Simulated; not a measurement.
**Polymorphs of Cu₃Pt**

These are results of an electronic-structure code, DFT r2SCAN, scalar-relativistic, plane waves, PAW, not measurements. All cells share a 500 eV cutoff and Γ-centred k meshes spaced at most 0.3 Å⁻¹ (0.19 for metals, 2π included).

Temperature and zero-point effects are left out. Larger cells and other orderings weren't all tried, so the list isn't exhaustive. The k mesh leaves about 4 meV/atom of noise in metals. Spin–orbit coupling is left out. No run is spin-polarised.

| # | started from | space group | atoms | V (Å³/atom) | ΔE (meV/atom) | gap on mesh (eV) |
| --- | --- | --- | --- | --- | --- | --- |
| 1 | database cell | Pm-3m (No. 221) | 4 | 12.5 | 0 | 0.00 |
| 2 | BiF3 (D0_3) type | Fm-3m (No. 225) | 4 | 12.6 | 56 | 0.00 |

The lowest structure: Space group Pm-3m (No. 221), cubic, a = 3.683 Å. Cu is coordinated by 4 Pt at 2.60 Å and 8 Cu at 2.60 Å; around Pt lie 12 Cu at 2.60 Å. Its energy against the elements is -0.16 eV/atom. The zero of energy is the lowest elemental structures computed at the same level; no fitted shifts are applied.

```cif
data_structure
_symmetry_space_group_name_H-M 'Pm-3m'
_symmetry_Int_Tables_number 221
_cell_length_a 3.6834
_cell_length_b 3.6834
_cell_length_c 3.6834
_cell_angle_alpha 90.000
_cell_angle_beta 90.000
_cell_angle_gamma 90.000
_cell_volume 49.98
loop_
_atom_site_label
_atom_site_type_symbol
_atom_site_symmetry_multiplicity
_atom_site_Wyckoff_symbol
_atom_site_fract_x
_atom_site_fract_y
_atom_site_fract_z
_atom_site_occupancy
Cu1 Cu 3 c 0.00000 0.50000 0.50000 1
Pt1 Pt 1 a 0.00000 0.00000 0.00000 1
```

The second: Space group Fm-3m (No. 225), cubic, a = 5.858 Å. Cu on Wyckoff site b (1 atom of the primitive cell) is coordinated by 8 Cu at 2.54 Å and 6 Pt at 2.93 Å; around Cu on Wyckoff site c (2 atoms of the primitive cell) lie 4 Cu at 2.54 Å, 4 Pt at 2.54 Å and 6 Cu at 2.93 Å; Pt has 8 Cu at 2.54 Å and 6 Cu at 2.93 Å.

Timing: 6 of the runs behind this needed 7.5 s to 2.9 min of wall time each (median 25 s), on 1 to 4 threads of various AMD EPYC and Arm Neoverse processors (where recorded). Launch command of the longest: `dft run input.yaml --threads 1 --pin off --max-ram 2560MiB --backend cpu --events-out ev --progress --plain --runs-dir out`. Some hosts were shared with other jobs. The program was a development build.
